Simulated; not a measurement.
## How much do the gradients of ZnS with Te replacing S depend on the method?

Cell: a supercell of ZnS (space group P6_3mc) built from an entry of the Crystallography Open Database (COD), with the ions relaxed around the defect (PBE).

```yaml
crystal:
  lattice:
    - [7.64540, 0.00000, 0.00000]
    - [-3.82270, 6.62111, 0.00000]
    - [0.00000, 0.00000, 12.52000]
  atoms:
    - { symbol: Zn, position: [0.99966, 0.99932, 0.99740] }
    - { symbol: Zn, position: [0.99966, 0.50034, 0.99740] }
    - { symbol: Zn, position: [0.50000, 0.00000, 0.00137] }
    - { symbol: Zn, position: [0.50068, 0.50034, 0.99740] }
    - { symbol: Zn, position: [0.98821, 0.97641, 0.50745] }
    - { symbol: Zn, position: [0.98821, 0.51179, 0.50745] }
    - { symbol: Zn, position: [0.50000, 0.00000, 0.50003] }
    - { symbol: Zn, position: [0.52359, 0.51179, 0.50745] }
    - { symbol: Zn, position: [0.16667, 0.33333, 0.23149] }
    - { symbol: Zn, position: [0.16559, 0.83280, 0.24943] }
    - { symbol: Zn, position: [0.66720, 0.33441, 0.24943] }
    - { symbol: Zn, position: [0.66720, 0.83280, 0.24943] }
    - { symbol: Zn, position: [0.33414, 0.16586, 0.75040] }
    - { symbol: Zn, position: [0.33414, 0.66829, 0.75040] }
    - { symbol: Zn, position: [0.83171, 0.16586, 0.75040] }
    - { symbol: Zn, position: [0.83333, 0.66667, 0.75549] }
    - { symbol: S, position: [0.99758, 0.99515, 0.18272] }
    - { symbol: S, position: [0.99758, 0.50242, 0.18272] }
    - { symbol: S, position: [0.50000, 0.00000, 0.18837] }
    - { symbol: S, position: [0.50485, 0.50242, 0.18272] }
    - { symbol: S, position: [0.99831, 0.99662, 0.69218] }
    - { symbol: S, position: [0.99831, 0.50169, 0.69218] }
    - { symbol: S, position: [0.50000, 0.00000, 0.68653] }
    - { symbol: S, position: [0.50338, 0.50169, 0.69218] }
    - { symbol: Te, position: [0.16667, 0.33333, 0.43558] }
    - { symbol: S, position: [0.16725, 0.83362, 0.43702] }
    - { symbol: S, position: [0.66638, 0.33275, 0.43702] }
    - { symbol: S, position: [0.66638, 0.83362, 0.43702] }
    - { symbol: S, position: [0.33389, 0.16611, 0.93742] }
    - { symbol: S, position: [0.33389, 0.66778, 0.93742] }
    - { symbol: S, position: [0.83222, 0.16611, 0.93742] }
    - { symbol: S, position: [0.83333, 0.66667, 0.93909] }
```

Sites (sets of like atoms) are named by element and the number of their first atom in this list.

First run. The numbers come from a DFT calculation (PBE, plane waves and PAW, scalar-relativistic, 420 eV cutoff, Γ-centred 3×3×2 k-points, Fermi–Dirac smearing 0.01 eV).

```
site  atom  V_zz (10²¹ V/m²)     η
 Zn1     1             -0.31  0.78
 Zn3     3            -0.048  0.00
 Zn5     5              0.58  0.52
 Zn9     9              1.11  0.00
Zn13    13              0.27  0.35
Zn16    16             -0.78  0.00
 S17    17             -1.40  0.88
 S19    19              0.17  0.00
 S21    21             -1.03  0.57
 S23    23              0.14  0.00
  Te    25              4.87  0.00
 S26    26             -3.04  0.54
 S29    29              0.12  0.30
 S32    32             -0.67  0.00
```

Second run. The same atoms and settings, except that the functional is r2SCAN and the cutoff is 500 eV.

Problem. Given the first result, estimate the second.

Solution. 

```json
{"site": "Zn1", "atom": "1", "V_zz": "-0.31", "η": "0.75", "change of V_zz": "0.00"}
{"site": "Zn3", "atom": "3", "V_zz": "-0.057", "η": "0.00", "change of V_zz": "-0.01"}
{"site": "Zn5", "atom": "5", "V_zz": "0.60", "η": "0.48", "change of V_zz": "+0.02"}
{"site": "Zn9", "atom": "9", "V_zz": "1.12", "η": "0.00", "change of V_zz": "+0.01"}
{"site": "Zn13", "atom": "13", "V_zz": "0.28", "η": "0.31", "change of V_zz": "+0.01"}
{"site": "Zn16", "atom": "16", "V_zz": "-0.77", "η": "0.00", "change of V_zz": "+0.01"}
{"site": "S17", "atom": "17", "V_zz": "-1.38", "η": "0.86", "change of V_zz": "+0.02"}
{"site": "S19", "atom": "19", "V_zz": "0.15", "η": "0.00", "change of V_zz": "-0.02"}
{"site": "S21", "atom": "21", "V_zz": "-1.02", "η": "0.56", "change of V_zz": "+0.01"}
{"site": "S23", "atom": "23", "V_zz": "0.096", "η": "0.00", "change of V_zz": "-0.04"}
{"site": "Te", "atom": "25", "V_zz": "4.77", "η": "0.00", "change of V_zz": "-0.10"}
{"site": "S26", "atom": "26", "V_zz": "-2.97", "η": "0.54", "change of V_zz": "+0.07"}
{"site": "S29", "atom": "29", "V_zz": "0.11", "η": "0.12", "change of V_zz": "-0.01"}
{"site": "S32", "atom": "32", "V_zz": "-0.63", "η": "0.00", "change of V_zz": "+0.04"}
```

The largest change of V_zz is on Te, from 4.87 to 4.77. In per cent, |V_zz| changes by -1 to +3 on Zn, -5 to -1 on S, -2 on Te (all sites that start above 0.5). Where |V_zz| stays above 0.1, η moves most on S29, from 0.30 to 0.12. The table leaves out 2 of the 16 sites, with |V_zz| up to 0.26; their tensors move by 0.01 at most along any direction. The statements above cover all sites.

The defect repeats with the cell of 32 atoms, so it feels its images: sites between two images don't show the values beside a lone defect, and zeros or small values of η there can come from the images' arrangement. S and Zn carry a gradient in the pure host already, so the values there aren't the defect's effect alone. The relaxation keeps the site symmetry 3m of the start, so the impurity can move only along its axis; a start off the site could end lower. Without spin–orbit coupling the gradients at and beside Te can be off by some per cent, at some sites by more.
For the second run: With these PAW files V_zz is typically within 2 to 3 % of all-electron values, but misses above 10 % occur on Zn.

Time and hardware: of two timed runs behind this (inputs of 32 atoms), the shorter needed 84 s of wall time and the longer 1.9 min, on one thread of AMD EPYC 9R45 (Zen 5). Launch command: `dft run input.yaml --threads 1 --pin off --max-ram 3072MiB --backend cpu --events-out ev --progress --plain --runs-dir out`. The machines were shared, and the program was a development build.
